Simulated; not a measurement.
# ZrO2: rattled cells, part 2 of 3

This session takes ZrO2 and sets out to compute energies and forces of randomly disturbed cells.

DFT PBE, scalar-relativistic, plane waves, PAW. Earlier steps stand in the parts before.

### 13 rms move = 0.225 Å

The COD entry's cell or inner coordinates are ideal or old and differ from later refinements, so a difference from it is no clean test against experiment.

Input file input.yaml:

```yaml
crystal:
  lattice:
    - [5.07, 0.0, 0.0]
    - [0.0, -5.07, 0.0]
    - [0.0, 0.0, -5.07]
  atoms:
    - { symbol: Zr, position: [-0.005130878, 0.5195868626, 0.5360188064] }
    - { symbol: Zr, position: [0.546380476, 0.0012363094, 0.4705844948] }
    - { symbol: Zr, position: [0.4580451573, 0.5250239155, 0.032917236] }
    - { symbol: Zr, position: [0.0040198515, -0.0360588676, 0.0080353916] }
    - { symbol: O, position: [0.2693057786, 0.262783952, 0.2517877844] }
    - { symbol: O, position: [0.7490591302, 0.7282258534, 0.2637314726] }
    - { symbol: O, position: [0.7863874647, 0.2518440808, 0.7295546904] }
    - { symbol: O, position: [0.2336666138, 0.7900028985, 0.7295994384] }
    - { symbol: O, position: [0.7571781573, 0.7788124574, 0.7479998445] }
    - { symbol: O, position: [0.1797154183, 0.209137317, 0.7534654432] }
    - { symbol: O, position: [0.2668544116, 0.7265166645, 0.2340529035] }
    - { symbol: O, position: [0.7545184188, 0.2428885565, 0.2422524941] }
basis:
  ecutwfc: 420
kpoints:
  mp_grid: { grid: [6, 6, 6] }
hamiltonian:
  xc: pbe
scf:
  occupations: { method: gaussian, width: 0.05 }
output:
  forces: true
  stress: true
  eigenvalues: true
  write_density: true
  write_potential: true
  elf: true
  volumetric_format: npy
```

Started as:

```sh
> dft run input.yaml --threads 2 --pin off --max-ram 5120MiB --backend cpu --events-out ev --progress --plain --runs-dir out
```

Output, shortened:

```text
[...]
SCF converged after 8 iterations
Free energy (F): -21290.182737 eV
[...]
E sigma→0 (E₀):  -21290.182737 eV
Fermi energy:    14.745211 eV
[...]
--- Forces (eV/Å), atoms counted from 1 ---
  atom   1  Zr     0.43918042     3.19752337     0.40732293
  atom   2  Zr    -1.63257345    -3.07698265    -2.41951016
  atom   3  Zr     5.28365637     6.53986483     6.08153188
[...]
  atom   5  O     -0.84955206     1.69743169    -0.97913168
  atom   6  O      0.47463715    -0.07602275     0.87130600
  atom   7  O     -5.73406596    -0.47852832    -0.19724739
  atom   8  O      2.12023524     4.11117336    -0.21264398
[...]
--- Stress (GPa, compression-positive) ---
       30.828955       7.430491       8.132697
        7.430493      23.977293       4.275395
        8.132698       4.275394      21.592205
  P = ⅓ Tr σ = 25.4662 GPa (254.662 kbar)
--- Band table (eV; the first three rows and the last of 112) ---
[...]
```

Wall time 64 s (2 threads of Arm Neoverse V2, shared host); peak memory 0.8 GiB.

Density in a lattice plane of the grid's cell (edges 5.07 and 5.07 Å, at 0.757 of the third edge), which holds O.

Ten even steps from ' ' (0.06 e/Å³) to '@' (7.13 e/Å³):
```
                                                
                                    ......      
        ....::....              ..::----::..    
      ..::==++++--..            ::++##%%**--..  
      ..==##%%##==::          ..--**@@@@##==..  
      ..==##%%##==::          ..::++##%%**--..  
      ..::==++==::..            ..::--==--..    
        ..........                  ......      
                                                
                                                
                                                
          ....                  ........        
      ..::----::..            ..--====--..      
      ::==**##**--..        ..--**%%%%**--..    
    ..::++@@@@%%==..        ..--##@@@@##--..    
      ::++##%%##--..          ::==****==::..    
      ..::====--::            ..::::::::..      
          ......                                
                                                
                                                
```
Columns run along the first of these edges and rows up along the second, over one cell in 24 and 20 even steps from the bottom left corner. Atoms in the plane (fractional): O at (0.73, 0.26), O at (0.25, 0.73), O at (0.78, 0.75), O at (0.24, 0.24).

ELF in the same plane.

Values, 12 rows by 12 columns:
```
0.05 0.11 0.38 0.48 0.39 0.16 0.04 0.12 0.45 0.64 0.58 0.24
0.09 0.39 0.80 0.81 0.81 0.54 0.08 0.36 0.79 0.76 0.80 0.68
0.11 0.53 0.77 0.48 0.76 0.68 0.10 0.43 0.81 0.44 0.61 0.77
0.09 0.48 0.80 0.67 0.78 0.57 0.08 0.27 0.78 0.75 0.79 0.66
0.08 0.19 0.60 0.72 0.61 0.22 0.06 0.08 0.35 0.60 0.56 0.21
0.20 0.11 0.09 0.11 0.09 0.05 0.06 0.06 0.08 0.10 0.08 0.10
0.15 0.15 0.38 0.53 0.41 0.11 0.05 0.27 0.65 0.69 0.43 0.12
0.09 0.46 0.79 0.77 0.81 0.41 0.08 0.69 0.79 0.70 0.79 0.31
0.12 0.70 0.71 0.38 0.78 0.55 0.08 0.75 0.67 0.43 0.79 0.45
0.10 0.62 0.80 0.73 0.82 0.50 0.07 0.61 0.81 0.79 0.77 0.29
0.06 0.25 0.62 0.71 0.61 0.22 0.04 0.22 0.52 0.54 0.30 0.08
0.04 0.05 0.08 0.08 0.07 0.04 0.02 0.04 0.07 0.08 0.07 0.05
```
Columns run along the first of these edges and rows up along the second, over one cell in 12 and 12 even steps from the bottom left corner. Atoms in the plane (fractional): O at (0.73, 0.26), O at (0.25, 0.73), O at (0.78, 0.75), O at (0.24, 0.24).

Both are smooth fields of the valence electrons: close to the nuclei they are not physical.

Outside the cores ELF peaks at 0.85 in the shell around O, 0.6 Å from O; 0.84 beside O, off the lines to its neighbours, 0.6 Å from O.

### 14 Variant: mp_grid.grid [4, 4, 4], occupations.method tetrahedron, n_extra_bands 4, width left out

Changes to input.yaml since step 13:

```diff
@@ -21,3 +21,3 @@
 kpoints:
-  mp_grid: { grid: [6, 6, 6] }
+  mp_grid: { grid: [4, 4, 4] }
 hamiltonian:
@@ -25,10 +25,7 @@
 scf:
-  occupations: { method: gaussian, width: 0.05 }
+  occupations: { method: tetrahedron }
+  n_extra_bands: 4
 output:
   forces: true
+  eigenvalues: true
   stress: true
-  eigenvalues: true
-  write_density: true
-  write_potential: true
-  elf: true
-  volumetric_format: npy
```

Started as:

```sh
> dft run input.yaml --threads 2 --pin off --max-ram 5120MiB --backend cpu --events-out ev --progress --plain --runs-dir out
```

Output, shortened:

```text
Warning: output.forces, output.stress, relax.cell or npt_langevin: where a Kohn–Sham band that disperses or a degenerate level is filled in part under the method tetrahedron, the forces or the stress that this run publishes need not agree with its energy (scf.occupations.method in the [...]
Warning: RAYON_NUM_THREADS=2 ignored (pool sized by the plan → 2); use --threads N
scf.n_extra_bands = 4 over 48 filled bands (N_el = 96.0): the run solves 52 bands
[...]
[... 2 set-up lines as earlier in the session ...]
[...]
  atom   2  Zr    -1.63113872    -3.07731770    -2.41976754
  atom   3  Zr     5.28230939     6.53951237     6.08104402
  atom   4  Zr    -0.58136215    -4.24655042     0.45628067
  atom   5  O     -0.84928429     1.69733532    -0.97913365
  atom   6  O      0.47395622    -0.07545337     0.87104945
  atom   7  O     -5.73418077    -0.47999309    -0.19600087
  atom   8  O      2.12078429     4.11175321    -0.21223426
[...]
--- Stress (GPa, compression-positive) ---
       30.827958       7.432503       8.132614
        7.432505      23.981605       4.276352
        8.132614       4.276351      21.591019
  P = ⅓ Tr σ = 25.4669 GPa (254.669 kbar)
--- Band table (eV; the first three rows and the last of 36) ---
[...]
```

It took 13 s on 2 threads of Arm Neoverse V2, shared host; peak memory 0.45 GiB.

```
    run     ending        energy change  pressure (GPa)  gap (eV)  force (eV/Å)  cycles  time
step 13  converged                    0            25.5      1.98         10.38       8  64 s
variant  converged  +0.1 meV/atom (σ→0)            25.5      2.00         10.38       8  13 s
```

Changing the k-point mesh, smearing and band count hardly moves the energy: +0.1 meV/atom.

### 15 At rms move = 0.109 Å

Input file input.yaml:

```yaml
crystal:
  lattice:
    - [5.085139402, 0.0082935931, 0.0306210396]
    - [-0.0082935931, -5.0024515351, -0.0137467363]
    - [-0.0306210396, -0.0137467363, -5.0737065045]
  atoms:
    - { symbol: Zr, position: [0.0070625422, 0.4864856434, 0.5093066781] }
    - { symbol: Zr, position: [0.4940527928, -0.0017672417, 0.5111943844] }
    - { symbol: Zr, position: [0.4953545718, 0.512847644, 0.0040640713] }
    - { symbol: Zr, position: [-0.004760237, -0.015227674, 0.0014436253] }
    - { symbol: O, position: [0.2474013997, 0.2767819746, 0.2365348018] }
    - { symbol: O, position: [0.7742999958, 0.7672925618, 0.2554895458] }
    - { symbol: O, position: [0.7478308585, 0.2416623563, 0.7403227105] }
    - { symbol: O, position: [0.2633708051, 0.7426435183, 0.7448056477] }
    - { symbol: O, position: [0.7552100484, 0.7697318192, 0.7475048937] }
    - { symbol: O, position: [0.25872193, 0.249168193, 0.753025536] }
    - { symbol: O, position: [0.2276738341, 0.7268487281, 0.2329471026] }
    - { symbol: O, position: [0.7337814586, 0.2435324771, 0.2633610028] }
basis:
  ecutwfc: 420
kpoints:
  mp_grid: { grid: [6, 6, 6] }
hamiltonian:
  xc: pbe
scf:
  occupations: { method: gaussian, width: 0.05 }
output:
  forces: true
  stress: true
  eigenvalues: true
```

Started as:

```sh
> dft run input.yaml --threads 2 --pin off --max-ram 5120MiB --backend cpu --events-out ev --progress --plain --runs-dir out
```

Output, shortened:

```text
[...]
SCF converged after 7 iterations
Free energy (F): -21293.982126 eV
[...]
E sigma→0 (E₀):  -21293.982126 eV
Fermi energy:    14.350834 eV
[...]
--- Forces (eV/Å), atoms counted from 1 ---
  atom   1  Zr    -0.90623832     0.29378316     0.89749533
  atom   2  Zr     0.80999016    -0.99283346     1.11683313
  atom   3  Zr     1.09342989     1.13732048    -0.44251532
[...]
  atom   5  O     -0.58842389     2.50894833    -1.01095250
  atom   6  O     -2.36660413     1.46453488    -0.18178579
  atom   7  O      0.35496382    -1.33732791    -1.05096817
  atom   8  O     -0.87295272    -0.35541552     0.24053402
[...]
--- Stress (GPa, compression-positive) ---
       10.023889      -0.233127       0.962288
       -0.233127      18.731207      -3.394516
        0.962288      -3.394516      10.744767
  P = ⅓ Tr σ = 13.1666 GPa (131.666 kbar)
--- Band table (eV; the first three rows and the last of 112) ---
[...]
```

Wall time 40 s (2 threads of Arm Neoverse V2, shared host); peak memory 0.8 GiB.

### 16 Variant: mp_grid.grid [8, 8, 8], xc pbesol, ecutwfc left out

Changes to input.yaml since step 15:

```diff
@@ -18,8 +18,6 @@
     - { symbol: O, position: [0.7337814586, 0.2435324771, 0.2633610028] }
-basis:
-  ecutwfc: 420
 kpoints:
-  mp_grid: { grid: [6, 6, 6] }
+  mp_grid: { grid: [8, 8, 8] }
 hamiltonian:
-  xc: pbe
+  xc: pbesol
 scf:
@@ -28,3 +26,3 @@
   forces: true
+  eigenvalues: true
   stress: true
-  eigenvalues: true
```

Started as:

```sh
> dft run input.yaml --threads 2 --pin off --max-ram 5120MiB --backend cpu --events-out ev --progress --plain --runs-dir out
```

Output:

```text
Warning: RAYON_NUM_THREADS=2 ignored (pool sized by the plan → 2); use --threads N
Engine: dft, aarch64-unknown-linux-gnu
[... 3 set-up lines as earlier in the session ...]
Functional definition: PBEsol
  exchange = pbesol_x
  correlation = pbesol_c
Crystal: 12 atoms, lattice volume = 129.060 Å³
Basis set: ecut = 420 eV, 2525 PW (Γ), exchange–correlation on 72×72×72 points (8 copies of the dense FFT grid, shifted against one another)
Bands: 60, of which v1, the nominal top of the filled ones, is band 48 counted from 1 (47 counted from 0)
[... 1 set-up line as earlier in the session ...]
Space group: P1 (ITA 1), of the structure as read, at distance tolerance 5.1e-5 Å
k-points: 260 of 512 (time reversal used)
Non-local potential: Zr, projectors of the file, l = 0: 3, l = 1: 2, l = 2: 2, l = 3: 2
Non-local potential: O, projectors of the file, l = 0: 2, l = 1: 2, l = 2: 1
PAW form: soft (Blöchl's): semilocal exchange-correlation on the pseudo side does not see the compensation charge
PAW frozen core: Zr, regenerated for the run's functional, and the local potential with it (the file was generated under x = pbe(κ = 0.804, μ = 0.2195149727645171), c = pbe(β = 0.06672455060314922))
PAW frozen core: O, regenerated for the run's functional, and the local potential with it (the file was generated under x = pbe(κ = 0.804, μ = 0.2195149727645171), c = pbe(β = 0.06672455060314922))
PAW one-centre angular grid: Zr, 590 points (default); XC on 64 Gauss nodes
PAW one-centre angular grid: O, 110 points (default); XC on 64 Gauss nodes
Initial density: superposition of atomic densities (neutral atoms: chi_scale 0, normalization atom), corrected by the library's trained network
Initial wavefunctions: pseudopotential atomic-orbital guess
Functional: x = pbesol(κ = 0.804, μ = 0.12345679012345678), c = pbesol(β = 0.046)
SCF iter   1: F=—  HF=-21021.458305 eV  |F-HF|=—  |Δ(HF+E_count)|=         —  Δρ=1.68e-2  dr2=2.90e-1  ethr=1.77e-3  ⟨swp⟩=6.3  Hψ=60931  notcnv=0
preconditioner: auto → Resta (q_TF=auto, 2.597 Å⁻¹)  ε∞=4.4  [insulator: Δε(μ)=2.901 eV  Ē_g=16.587 eV  σ=0.050 eV  W_gap=1.00  n_scr=32 (ndim 8)  ℏωp=30.7 eV  f_vac=0.021  D(μ)=0.00/eV (n_scr^D=0)  ε∞_Penn≈4.4]
SCF iter   2: F=—  HF=-21021.387390 eV  |F-HF|=—  |Δ(HF+E_count)|=   7.09e-2  Δρ=3.88e-3  dr2=1.33e-2  ethr=3.02e-4  ⟨swp⟩=2.0  Hψ=27814  notcnv=0  defer=1040
SCF iter   3: F=—  HF=-21021.384847 eV  |F-HF|=—  |Δ(HF+E_count)|=   2.54e-3  Δρ=1.63e-3  dr2=2.59e-3  ethr=1.39e-5  ⟨swp⟩=2.0  Hψ=21169  notcnv=0
automatic band count: iteration 3 solves 56 bands in place of 60: the levels show a gap, and the empty bands left out lie too high to hold charge; the band table lists the bands solved (type scf.n_extra_bands for more)
SCF iter   4: F=—  HF=-21021.384597 eV  |F-HF|=—  |Δ(HF+E_count)|=   2.50e-4  Δρ=3.79e-4  dr2=1.82e-4  ethr=2.70e-6  ⟨swp⟩=2.0  Hψ=25475  notcnv=0
SCF iter   5: F=—  HF=-21021.384604 eV  |F-HF|=—  |Δ(HF+E_count)|=   7.44e-6  Δρ=2.28e-4  dr2=6.26e-5  ethr=1.90e-7  ⟨swp⟩=2.0  Hψ=22880  notcnv=0
SCF iter   6: F=—  HF=-21021.384554 eV  |F-HF|=—  |Δ(HF+E_count)|=   5.02e-5  Δρ=4.25e-5  dr2=2.44e-6  ethr=6.52e-8  ⟨swp⟩=2.0  Hψ=21351  notcnv=0
SCF iter   7: F=—  HF=-21021.384557 eV  |F-HF|=—  |Δ(HF+E_count)|=   2.32e-6  Δρ=2.54e-5  dr2=6.70e-7  ethr=2.54e-9  ⟨swp⟩=2.0  Hψ=22880  notcnv=0
SCF iter   8: F=-21021.384557 eV  HF=-21021.384557 eV  |F-HF|=2.76e-8  |Δ(HF+E_count)|=   4.56e-8  Δρ=9.04e-6  dr2=8.07e-8  ethr=1.04e-10  ⟨swp⟩=3.0  Hψ=63101  notcnv=0
SCF 1 converged in 8 iterations: F = -21021.384557 eV  dr2 = 8.07e-8
SCF converged after 8 iterations
Free energy (F): -21021.384557 eV
Harris-Foulkes:  -21021.384557 eV  (|F-HF|=2.76e-8)
Internal energy: -21021.384557 eV  (E = F + TS)
E sigma→0 (E₀):  -21021.384557 eV
Fermi energy:    14.175547 eV
--- Per-component energies (eV) ---
  E_band       = -219.519049
  E_kinetic    = 2755.448984
  E_local      = -4535.121468  (includes V_loc(G=0)·N_el)
  E_nonlocal   = 694.758725
  E_hartree    = 1498.470534
  E_xc         = -1237.321691
  E_vxc        = -1526.090677  (∫ρ·V_xc dr)
  E_paw        = -12814.670512  (= ΣΔE_a)
  E_vpaw       = -605.477544  (= ΣTr[D̂ρ^β])
  E_aug_tail   = 0.019965  (compensation charges beyond the density's cutoff)
  E_ewald      = -7383.914278
  E_core_change = 0.945185  (= ΣΔE_core)
  E_smearing   = -0.000000  (= −TS)
  E_closure    = 0.000000  (closes the sum)
  Σ components = -21021.384557   (vs F -21021.384557, Δ=0.00e0)
--- Forces (eV/Å), atoms counted from 1 ---
  atom   1  Zr    -0.86848775     0.29609076     0.90258650
  atom   2  Zr     0.85063453    -1.00572478     1.04141414
  atom   3  Zr     1.01193502     1.12513458    -0.43797587
  atom   4  Zr     0.00054194    -1.58330044    -0.25910463
  atom   5  O     -0.57352751     2.42254061    -0.99534664
  atom   6  O     -2.29630442     1.42531424    -0.16039744
  atom   7  O      0.34906563    -1.28741685    -0.99934810
  atom   8  O     -0.84837550    -0.34080345     0.22569709
  atom   9  O      0.00996263     1.69769273    -0.20763813
  atom  10  O     -0.33985839     0.34453657     0.42074411
  atom  11  O      2.00128317    -2.16292314    -0.64229367
  atom  12  O      0.70313739    -0.93117370     1.11171495
  max |Σ_I F_I| component: 5.23e-5 eV/Å
--- Stress (GPa, compression-positive) ---
        2.255985      -0.208192       0.897590
       -0.208192      10.942407      -3.218004
        0.897590      -3.218004       2.983350
  P = ⅓ Tr σ = 5.3939 GPa (53.939 kbar)
--- Band table (eV; the first three rows and the last of 260) ---
  k-point 0: bands = ["-35.4565", "-35.4008", "-35.3682", "-35.2954", "-14.1863", "-14.1848", "-14.1604", "-13.5679", "-13.5386", "-13.5325", "-13.5221", "-13.5083", "-13.4800", "-13.3239", "-13.3109", "-13.2986", "-5.8994", "-4.6345", "-4.4997", "-4.3973", "-3.6055", "-3.5678", "-3.4671", "-3.0841", "6.1883", "6.2136", "6.2371", "6.8564", "6.9267", "7.0494", "8.9659", "9.0638", "9.1201", "9.1354", "9.2393", "9.2833", "10.4126", "10.4640", "10.6753", "10.7692", "10.9877", "11.1350", "11.6782", "11.7955", "12.0337", "12.3843", "12.4361", "12.6279", "15.7232", "15.9095", "16.0964", "16.1970", "16.3484", "17.1848", "17.2125", "17.2685"]
  k-point 1: bands = ["-35.4542", "-35.4023", "-35.3682", "-35.2960", "-14.1654", "-14.1596", "-14.1372", "-13.5885", "-13.5634", "-13.5316", "-13.5201", "-13.5095", "-13.4778", "-13.3531", "-13.3235", "-13.3062", "-5.8174", "-4.6047", "-4.4690", "-4.3570", "-3.6866", "-3.6056", "-3.4978", "-3.1355", "6.2688", "6.2913", "6.3954", "6.9327", "6.9778", "7.1791", "8.7952", "8.9398", "8.9786", "9.0738", "9.1907", "9.2771", "10.3822", "10.5257", "10.6642", "10.8283", "11.0109", "11.2213", "11.4318", "11.7450", "12.0458", "12.1041", "12.4054", "12.5987", "15.8070", "15.9611", "16.1765", "16.2854", "16.4162", "17.1425", "17.2190", "17.2615"]
  k-point 2: bands = ["-35.4480", "-35.4069", "-35.3684", "-35.2976", "-14.1043", "-14.0915", "-14.0675", "-13.6556", "-13.6329", "-13.5418", "-13.5267", "-13.4968", "-13.4676", "-13.4308", "-13.3458", "-13.3271", "-5.5854", "-4.5273", "-4.3835", "-4.2569", "-3.9112", "-3.7015", "-3.5785", "-3.2714", "6.5132", "6.5413", "6.7878", "7.1202", "7.1392", "7.5951", "8.4111", "8.5665", "8.6131", "8.6907", "9.3150", "9.4071", "10.1547", "10.3826", "10.6396", "10.7853", "11.0260", "11.1173", "11.3771", "11.4627", "11.7844", "12.1075", "12.3447", "12.5227", "15.9591", "16.0968", "16.3646", "16.4729", "16.5910", "16.9931", "17.2419", "17.2714"]
  k-point 259: bands = ["-35.4300", "-35.4108", "-35.3768", "-35.3026", "-14.1677", "-14.1308", "-14.0886", "-14.0771", "-13.4411", "-13.4347", "-13.4221", "-13.4096", "-13.3982", "-13.3868", "-13.3681", "-13.3306", "-5.0217", "-4.9664", "-4.8815", "-4.7885", "-3.5144", "-3.5103", "-3.4053", "-3.3492", "7.6506", "7.7493", "7.7897", "7.8764", "7.9184", "8.0119", "8.1009", "8.1439", "9.4933", "9.5997", "9.6596", "9.7054", "9.7838", "9.8850", "9.9401", "10.0749", "10.5251", "10.6043", "10.6550", "10.7126", "10.7956", "10.9437", "11.0604", "11.1026", "16.2272", "16.2940", "16.3879", "16.4303", "16.4668", "16.5464", "16.5962", "16.6544"]
```

Wall time 1.8 min (2 threads of Arm Neoverse V2, shared host); peak memory 1.4 GiB.

```
    run     ending   energy change  pressure (GPa)  gap (eV)  force (eV/Å)  cycles     time
step 15  converged               -            13.2      3.17          3.11       7     40 s
variant  converged  not comparable             5.4      3.10          3.02       8  1.8 min
```

Total energies don't compare across a change of functional; the pressure goes from 13.2 to 5.4 GPa, the gap on the mesh goes from 3.17 to 3.10 eV and the largest force goes from 3.11 to 3.02 eV/Å. The k-point mesh changed too. Cost: 8 SCF cycles against 7, 1.8 min against 40 s.

(Part 2 of 3 ends here.)
